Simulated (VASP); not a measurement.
TbHg under changes of volume

One of the cells (25.375 Å³/atom); the others are scaled copies at fixed shape and fractional positions:

```
Hg Tb
1.0
     3.70236    0.00000    0.00000
     0.00000    3.70236    0.00000
     0.00000    0.00000    3.70236
Hg Tb
1 1
Direct
  0.00000 0.00000 0.00000
  0.50000 0.50000 0.50000
```

```yaml
Program: VASP 6.6.1
Functional: PBE
Potentials_or_basis: VASP PAW PBE potentials, release 64 (Hg, Tb)
Cutoff: 520 eV
k_mesh: 7 × 7 × 7
Occupations: fermi-dirac, width 0.05 eV
Spin: collinear spin, ferromagnetic start
Starting_moments: "[0.0, 6.0] μB"
```

| volume (Å³/atom) | energy over the lowest point (meV/atom) | pressure (GPa) | moment (μB per cell) |
| --- | --- | --- | --- |
| 23.385 | 98.59 | 10.3 | 6.01 |
| 23.882 | 69.71 | 8.4 | 6.00 |
| 24.380 | ? | ? | ? |
| 25.375 | 14.89 | 3.6 | 5.96 |
| 25.873 | 5.57 | 2.3 | 5.95 |
| 26.370 | 0.00 | 1.3 | 5.93 |

Q: What does the run at 24.380 Å³/atom give?

A: Energy over the lowest point 46.49 meV/atom; pressure 6.6 GPa; moment 5.99 μB per cell.

Worked out: A Birch-Murnaghan fit of order 3 (a polynomial in V^(-2/3)) to the other rows has its minimum at 26.97 Å³/atom, just outside them, with B0 = V·E''(V) = 52 GPa and B' = 4.5. It gives 46.47 meV/atom at 24.380 Å³/atom, against the run's 46.49, and -dE/dV = 6.6 GPa, against 6.6. A straight line through the other rows of the moment, of slope -0.0262 μB per Å³/atom, gives 5.99 μB, against the run's 5.99.

Energies are extrapolated to zero smearing.

Caveats: the magnetic or orbital state may not be the lowest; without U or exact exchange the f levels are misplaced, which can close gaps and shift moments and volumes.

Cost: 6 timed runs behind this (PBE equation of state; inputs of 2 atoms) needed 47 s to 3.9 min of wall time each (median 62 s), on one MPI rank of AMD EPYC 9R45 (Zen 5). Launch command: `mpirun -np 1 vasp_std > vasp.out`. The hosts were shared, so the times are rough.
